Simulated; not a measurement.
ScAl (Cmcm), ideal shear of a crystal plane

Computed with an electronic-structure code, DFT PBEsol, scalar-relativistic, plane waves, PAW. Settings: plane waves to 420 eV, k-mesh 14×11×5 (Γ-centred), Gaussian smearing 0.15 eV. No spin polarisation. Energies are free energies at this smearing, counted from the undisturbed cell; pressure is positive in compression.

Zero of the scan (relaxed at this level; it needn't be the usual structure):

```xyz
8
Lattice="-3.2907 0.0000 0.0000 0.0000 0.0000 -4.3368 0.0000 -11.0173 0.0000" Properties=species:S:1:pos:R:3 pbc="T T T"
Sc    0.0000   -6.4700   -3.2526
Sc   -1.6454   -0.9614   -3.2526
Sc    0.0000  -10.0559   -1.0842
Sc   -1.6454   -4.5473   -1.0842
Al    0.0000   -3.5212   -3.2526
Al   -1.6454   -9.0298   -3.2526
Al    0.0000   -1.9875   -1.0842
Al   -1.6454   -7.4961   -1.0842
```

The cut lies on the cell's a–b face, a (0 -1 0) plane (indices in the standard cell, whose axes needn't be the Cartesian ones shown) of area 14.27 Å², between layers 1.92 Å apart. Vector c is tilted by f times 0·a + 1·b (length 4.337 Å) with the atoms' Cartesian places fixed: one unrelaxed fault a cell. The traction is dγ/du, the slope of γ against the slip u in Å. Some rows repeat others by symmetry and weren't run.

```
     f  γ (mJ/m²) traction (GPa)
0.0000          0             0.0
0.0833        117             6.4
0.1667        459            12.3
0.2500        985            16.3
0.3333       1592            16.5
0.4167       2120            11.7
0.5000       2351             0.0
0.5833       2120           -11.7
0.6667       1592           -16.5
0.7500        985           -16.3
0.8333        459           -12.3
0.9167        117            -6.4
```

Read off the first barrier and the stress needed to climb it, and compare with Frenkel's sinusoid.

The first sampled maximum lies at f = 0.500, a slip of 2.17 Å, with γ ≈ 2351 mJ/m², which stands in for the unstable fault energy γ_us, and the steepest sampled slope before it is 16.5 GPa. A sinusoid γ = γ_us sin²(πu/λ) with its maximum there has λ = 4.34 Å and a largest slope πγ_us/λ = 17.0 GPa (1 mJ/m² per Å = 0.01 GPa).

Is there a metastable fault on this line?

Apart from points where γ returns to about zero, no local minimum shows among the samples, so at this sampling the line offers no fault for a dislocation to split on; a fault can still lie off the line.

The cut is rigid; relaxing the faces lowers these energies and usually the stresses.

In a metal these slopes depend on the k mesh and the smearing.

Cost: 7 runs of about 4.4 core-minutes in all, on Intel Xeon 6975P-C (Granite Rapids) (shared hosts).